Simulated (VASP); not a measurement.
Set up this calculation in VASP 6.6.1, as the native input.

```yaml
Task: band structure
Functional: HSE06
Potentials_or_basis: VASP PAW PBE potentials, release 64 (As, Al)
Cutoff: 520 eV
k_mesh: 6 × 6 × 6
Occupations: gaussian, width 0.02 eV
Spin: no spin polarisation
Ladder: free
Grid_for_exact_exchange_PRECFOCK: Fast
Screening_parameter: 0.2 1/A
Further_INCAR_settings: ALGO = Normal; EDIFF = 1e-07
```

AlAs:

```
CELL_PARAMETERS angstrom
0.00000 2.83040 2.83040
2.83040 0.00000 2.83040
2.83040 2.83040 0.00000
ATOMIC_POSITIONS crystal
As 0.75000 0.75000 0.75000
Al 0.00000 0.00000 0.00000
```

The input as run:

POSCAR

```
AlAs
1.0
    0.0000000000      2.8304000000      2.8304000000
    2.8304000000      0.0000000000      2.8304000000
    2.8304000000      2.8304000000      0.0000000000
As Al
1 1
Direct
    0.7500000000      0.7500000000      0.7500000000
    0.0000000000      0.0000000000      0.0000000000
```

INCAR.step1

```
  PREC = Accurate
  ENCUT = 520
  EDIFF = 1E-5
  ISMEAR = 0
  SIGMA = 0.02
  LREAL = F
  LASPH = T
  NELM = 80
  ALGO = Normal
  ISIF = 2
  LWAVE = T
  LCHARG = F
  GGA = PE
  KPAR = 4
```

INCAR.step2

```
  PREC = Accurate
  ENCUT = 520
  EDIFF = 1E-7
  ISMEAR = 0
  SIGMA = 0.02
  LREAL = F
  LASPH = T
  NELM = 80
  ALGO = Normal
  ISIF = 2
  LWAVE = F
  LCHARG = F
  GGA = PE
  LHFCALC = T
  HFSCREEN = 0.2
  PRECFOCK = Fast
  ISTART = 1
  KPAR = 4
```

KPOINTS

```
Automatic mesh
0
Gamma
  6 6 6
```

KPOINTS_OPT

```
path GXWKGLUWLK,UX
12
line-mode
reciprocal
 0.0000000000  0.0000000000  0.0000000000  G
 0.5000000000  0.0000000000  0.5000000000  X

 0.5000000000  0.0000000000  0.5000000000  X
 0.5000000000  0.2500000000  0.7500000000  W

 0.5000000000  0.2500000000  0.7500000000  W
 0.3750000000  0.3750000000  0.7500000000  K

 0.3750000000  0.3750000000  0.7500000000  K
 0.0000000000  0.0000000000  0.0000000000  G

 0.0000000000  0.0000000000  0.0000000000  G
 0.5000000000  0.5000000000  0.5000000000  L

 0.5000000000  0.5000000000  0.5000000000  L
 0.6250000000  0.2500000000  0.6250000000  U

 0.6250000000  0.2500000000  0.6250000000  U
 0.5000000000  0.2500000000  0.7500000000  W

 0.5000000000  0.2500000000  0.7500000000  W
 0.5000000000  0.5000000000  0.5000000000  L

 0.5000000000  0.5000000000  0.5000000000  L
 0.3750000000  0.3750000000  0.7500000000  K

 0.6250000000  0.2500000000  0.6250000000  U
 0.5000000000  0.0000000000  0.5000000000  X
```

Potentials or basis: VASP PAW PBE potentials, release 64 (As, Al).

Command:

```console
$ cat potpaw_PBE.64/As/POTCAR potpaw_PBE.64/Al/POTCAR > POTCAR
$ cp INCAR.step1 INCAR
$ mpirun -np 4 vasp_std > vasp.out
$ cp INCAR.step2 INCAR
$ mpirun -np 4 vasp_std > vasp.out
```

Results of the run:

```yaml
Pressure: 0.7 GPa
Band_gap_on_the_k_mesh: 2.10 eV, indirect (least direct gap 2.95 eV)
Band_gap_along_the_path: 2.10 eV, indirect (least direct gap 2.95 eV)
```

Caveat: the PAW data sets were made with another functional, which shifts forces and pressure a little.

Run time: 12 min on 4 MPI ranks on Intel(R) Xeon(R) Platinum 8488C (Sapphire Rapids) (shared host), peak memory 0.33 GiB a rank.
